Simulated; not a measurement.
The system is I.

```xyz
1
Lattice="0.0000 2.3656 3.9098 2.1922 0.0000 3.9098 2.1922 2.3656 0.0000" Properties=species:S:1:pos:R:3 pbc="T T T"
I     0.0000    0.0000    0.0000
```

Base run:

* Program: an electronic-structure code
* Functional: LDA
* Potentials or basis: all-electron LAPW, scalar-relativistic
* Cutoff: 161 eV
* Density cutoff: 645 eV
* Basis error allowed: 0.001 eV/atom
* k mesh: 9 × 9 × 9
* Occupations: fermi-dirac, width 0.05 eV
* Spin: no spin polarisation

Its results: pressure -2.3 GPa.

Question: After a change of settings the same cell gave: pressure 0.0 GPa. Which change was it?
A. functional from LDA to PBEsol; potentials or basis from all-electron LAPW, scalar-relativistic to all-electron PAW datasets made for the crystal
B. functional from LDA to r2SCAN
C. functional from LDA to PBEsol
D. functional from LDA to BLYP

Answer: B.

Caveats: an odd number of electrons without spin polarisation forces a metal; a magnetic or distorted state may lie lower.

Not every run made on this cell is shown here.

Cost: 7 timed runs behind this took 4.1 to 25 s of wall time each (median 12 s), on one thread of various Arm Neoverse and Intel Xeon processors. The hosts were shared, and the program was a development build.
